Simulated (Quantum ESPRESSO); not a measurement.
# TlCl (Pm-3m) in Quantum ESPRESSO: further runs, part 2 of 2

Quantum ESPRESSO 7.5.

### Step 3. Band structure, PBE, spin-orbit coupling, no magnetisation

pw.in reads:

```
&CONTROL
  calculation = 'scf'
  prefix = 'pwscf'
  outdir = './tmp'
  pseudo_dir = './pseudo'
  tprnfor = .true.
  tstress = .true.
  disk_io = 'low'
/
&SYSTEM
  ibrav = 0
  nat = 2
  ntyp = 2
  ecutwfc = 62
  nbnd = 32
  occupations = 'smearing'
  smearing = 'fd'
  degauss = 0.00367493
  noncolin = .true.
  lspinorb = .true.
/
&ELECTRONS
  conv_thr = 4d-10
  electron_maxstep = 120
  mixing_beta = 0.5
/
ATOMIC_SPECIES
Tl   204.3800 Tl.upf
Cl    35.4500 Cl.upf
CELL_PARAMETERS angstrom
   3.8340000000    0.0000000000    0.0000000000
   0.0000000000    3.8340000000    0.0000000000
   0.0000000000    0.0000000000    3.8340000000
ATOMIC_POSITIONS crystal
Tl     0.0000000000    0.0000000000    0.0000000000
Cl     0.5000000000    0.5000000000    0.5000000000
K_POINTS automatic
7 7 7 0 0 0
```

bands.in reads:

```
&CONTROL
  calculation = 'bands'
  prefix = 'pwscf'
  outdir = './tmp'
  pseudo_dir = './pseudo'
  disk_io = 'low'
  verbosity = 'high'
/
&SYSTEM
  ibrav = 0
  nat = 2
  ntyp = 2
  ecutwfc = 62
  nbnd = 32
  occupations = 'smearing'
  smearing = 'fd'
  degauss = 0.00367493
  noncolin = .true.
  lspinorb = .true.
/
&ELECTRONS
  conv_thr = 1d-08
  electron_maxstep = 120
  mixing_beta = 0.5
  diago_full_acc = .true.
  startingwfc = 'random'
/
ATOMIC_SPECIES
Tl   204.3800 Tl.upf
Cl    35.4500 Cl.upf
CELL_PARAMETERS angstrom
   3.8340000000    0.0000000000    0.0000000000
   0.0000000000    3.8340000000    0.0000000000
   0.0000000000    0.0000000000    3.8340000000
ATOMIC_POSITIONS crystal
Tl     0.0000000000    0.0000000000    0.0000000000
Cl     0.5000000000    0.5000000000    0.5000000000
K_POINTS crystal
60
 0.0000000000  0.0000000000  0.0000000000 1
 0.0000000000  0.0714285714  0.0000000000 1
 0.0000000000  0.1428571429  0.0000000000 1
 0.0000000000  0.2142857143  0.0000000000 1
 0.0000000000  0.2857142857  0.0000000000 1
 0.0000000000  0.3571428571  0.0000000000 1
 0.0000000000  0.4285714286  0.0000000000 1
 0.0000000000  0.5000000000  0.0000000000 1
 0.0714285714  0.5000000000  0.0000000000 1
 0.1428571429  0.5000000000  0.0000000000 1
 0.2142857143  0.5000000000  0.0000000000 1
 0.2857142857  0.5000000000  0.0000000000 1
 0.3571428571  0.5000000000  0.0000000000 1
 0.4285714286  0.5000000000  0.0000000000 1
 0.5000000000  0.5000000000  0.0000000000 1
 0.4545454545  0.4545454545  0.0000000000 1
 0.4090909091  0.4090909091  0.0000000000 1
 0.3636363636  0.3636363636  0.0000000000 1
 0.3181818182  0.3181818182  0.0000000000 1
 0.2727272727  0.2727272727  0.0000000000 1
 0.2272727273  0.2272727273  0.0000000000 1
 0.1818181818  0.1818181818  0.0000000000 1
 0.1363636364  0.1363636364  0.0000000000 1
 0.0909090909  0.0909090909  0.0000000000 1
 0.0454545455  0.0454545455  0.0000000000 1
 0.0000000000  0.0000000000  0.0000000000 1
 0.0357142857  0.0357142857  0.0357142857 1
 0.0714285714  0.0714285714  0.0714285714 1
 0.1071428571  0.1071428571  0.1071428571 1
 0.1428571429  0.1428571429  0.1428571429 1
 0.1785714286  0.1785714286  0.1785714286 1
 0.2142857143  0.2142857143  0.2142857143 1
 0.2500000000  0.2500000000  0.2500000000 1
 0.2857142857  0.2857142857  0.2857142857 1
 0.3214285714  0.3214285714  0.3214285714 1
 0.3571428571  0.3571428571  0.3571428571 1
 0.3928571429  0.3928571429  0.3928571429 1
 0.4285714286  0.4285714286  0.4285714286 1
 0.4642857143  0.4642857143  0.4642857143 1
 0.5000000000  0.5000000000  0.5000000000 1
 0.4545454545  0.5000000000  0.4545454545 1
 0.4090909091  0.5000000000  0.4090909091 1
 0.3636363636  0.5000000000  0.3636363636 1
 0.3181818182  0.5000000000  0.3181818182 1
 0.2727272727  0.5000000000  0.2727272727 1
 0.2272727273  0.5000000000  0.2272727273 1
 0.1818181818  0.5000000000  0.1818181818 1
 0.1363636364  0.5000000000  0.1363636364 1
 0.0909090909  0.5000000000  0.0909090909 1
 0.0454545455  0.5000000000  0.0454545455 1
 0.0000000000  0.5000000000  0.0000000000 1
 0.5000000000  0.5000000000  0.0000000000 1
 0.5000000000  0.5000000000  0.0625000000 1
 0.5000000000  0.5000000000  0.1250000000 1
 0.5000000000  0.5000000000  0.1875000000 1
 0.5000000000  0.5000000000  0.2500000000 1
 0.5000000000  0.5000000000  0.3125000000 1
 0.5000000000  0.5000000000  0.3750000000 1
 0.5000000000  0.5000000000  0.4375000000 1
 0.5000000000  0.5000000000  0.5000000000 1
```

Potentials or basis: PseudoDojo 0.4 FR PBE standard.

Launch:

```bash
$ OMP_NUM_THREADS=1 pw.x -in pw.in > pw.out
$ OMP_NUM_THREADS=1 pw.x -in bands.in > bands.out
```

pw.out:

```text
This program is part of the open-source Quantum ESPRESSO suite
     for quantum simulation of materials; please cite
[... 9 lines left out ...]
     --------------------
     sticks:   dense  smooth     PW     G-vecs:    dense   smooth      PW
     Sum        1041    1041    293                25173    25173    3911

     Using Slab Decomposition

     bravais-lattice index     =            0
     lattice parameter (alat)  =       7.2452  a.u.
     unit-cell volume          =     380.3233 (a.u.)^3
     number of atoms/cell      =            2
     number of atomic types    =            2
     number of electrons       =        20.00
     number of Kohn-Sham states=           32
     kinetic-energy cutoff     =      62.0000  Ry
     charge density cutoff     =     248.0000  Ry
     scf convergence threshold =      4.0E-10
     mixing beta               =       0.5000
     number of iterations used =            8  plain     mixing
     Exchange-correlation= PBE
                           (   1   4   3   4   0   0   0)
     Non magnetic calculation with spin-orbit

     celldm(1)=   7.245210  celldm(2)=   0.000000  celldm(3)=   0.000000
     celldm(4)=   0.000000  celldm(5)=   0.000000  celldm(6)=   0.000000

[... 91 lines left out ...]
     Diagonalizing with lowered threshold

     Davidson diagonalization with overlap
     ethr =  4.32E-04,  avg # of iterations =  1.6

     total energy              =    -154.23144800 Ry
     estimated scf accuracy    <       0.08538495 Ry
[... 12 lines left out ...]
     total energy              =    -154.25525719 Ry
     estimated scf accuracy    <       0.00074358 Ry

     iteration #  4     ecut=    62.00 Ry     beta= 0.50
     Davidson diagonalization with overlap
     c_bands:  1 eigenvalues not converged
     ethr =  3.72E-06,  avg # of iterations =  5.5

     total energy              =    -154.25532797 Ry
     estimated scf accuracy    <       0.00001700 Ry

     iteration #  5     ecut=    62.00 Ry     beta= 0.50
     Davidson diagonalization with overlap
     ethr =  8.50E-08,  avg # of iterations =  2.2
[... 25 lines left out ...]
     iteration #  9     ecut=    62.00 Ry     beta= 0.50
     Davidson diagonalization with overlap
     ethr =  1.20E-11,  avg # of iterations =  4.0

     End of self-consistent calculation

          k = 0.0000 0.0000 0.0000 (  3119 PWs)   bands (ev):

    -8.3973  -8.3973  -5.6632  -5.6632  -5.6632  -5.6632  -3.5252  -3.5252
    -3.5252  -3.5252  -3.3628  -3.3628   0.8701   0.8701   3.7237   3.7237
     3.9214   3.9214   3.9214   3.9214  11.6642  11.6642  13.2189  13.2189
    13.2189  13.2189  13.8194  13.8194  13.8194  13.8194  17.9419  17.9419
[... 129 lines left out ...]
    -7.8791  -7.8791  -5.6420  -5.6420  -5.6299  -5.6299  -3.5652  -3.5652
    -3.4033  -3.4033  -3.3993  -3.3993   2.7749   2.7749   3.3348   3.3348
     3.3785   3.3785   3.4851   3.4851   7.3947   7.3947   8.5443   8.5443
     8.9351   8.9351  17.5080  17.5080  17.8562  17.8562  17.8923  17.8923

     the Fermi energy is     6.3653 ev

!    total energy              =    -154.25533031 Ry
     estimated scf accuracy    <          1.5E-10 Ry
     smearing contrib. (-TS)   =      -0.00000000 Ry
     internal energy E=F+TS    =    -154.25533031 Ry

     The total energy is F=E-TS. E is the sum of the following terms:
     one-electron contribution =     -29.28088260 Ry
     hartree contribution      =      27.63567334 Ry
     xc contribution           =     -47.09444915 Ry
     ewald contribution        =    -105.51567190 Ry

     convergence has been achieved in   9 iterations

     Forces acting on atoms (cartesian axes, Ry/au):

     atom    1 type  1   force =     0.00000000    0.00000000    0.00000000
     atom    2 type  2   force =     0.00000000    0.00000000    0.00000000

     Total force =     0.000000     Total SCF correction =     0.000000

     Computing stress (Cartesian axis) and pressure

          total   stress  (Ry/bohr**3)                   (kbar)     P=       10.96
   0.00007448   0.00000000   0.00000000           10.96        0.00        0.00
   0.00000000   0.00007448   0.00000000            0.00       10.96        0.00
   0.00000000   0.00000000   0.00007448            0.00        0.00       10.96

=------------------------------------------------------------------------------=
   JOB DONE.
=------------------------------------------------------------------------------=
```

Results:

```yaml
Free_energy: -2098.7507 eV
Pressure: 1.1 GPa
Band_gap_along_the_path: 1.61 eV, indirect (least direct gap 1.91 eV)
```

Levels at the corners of the path, in eV from the valence-band top:
| point | band 18 | band 19 | band 20 | band 21 | band 22 | band 23 |
| --- | --- | --- | --- | --- | --- | --- |
| Γ | -1.48 | -1.48 | -1.48 | 6.26 | 6.26 | 7.81 |
| X | -1.06 | 0.00 | 0.00 | 1.91 | 1.91 | 5.93 |
| M | -2.97 | -1.07 | -1.07 | 4.22 | 4.22 | 5.23 |
| Γ | -1.48 | -1.48 | -1.48 | 6.26 | 6.26 | 7.81 |
| R | -2.01 | -2.01 | -2.01 | 1.61 | 1.61 | 2.90 |
| X | -1.06 | 0.00 | 0.00 | 1.91 | 1.91 | 5.93 |
| M | -2.97 | -1.07 | -1.07 | 4.22 | 4.22 | 5.23 |
| R | -2.01 | -2.01 | -2.01 | 1.61 | 1.61 | 2.90 |

Caveat: some levels on the path didn't converge.
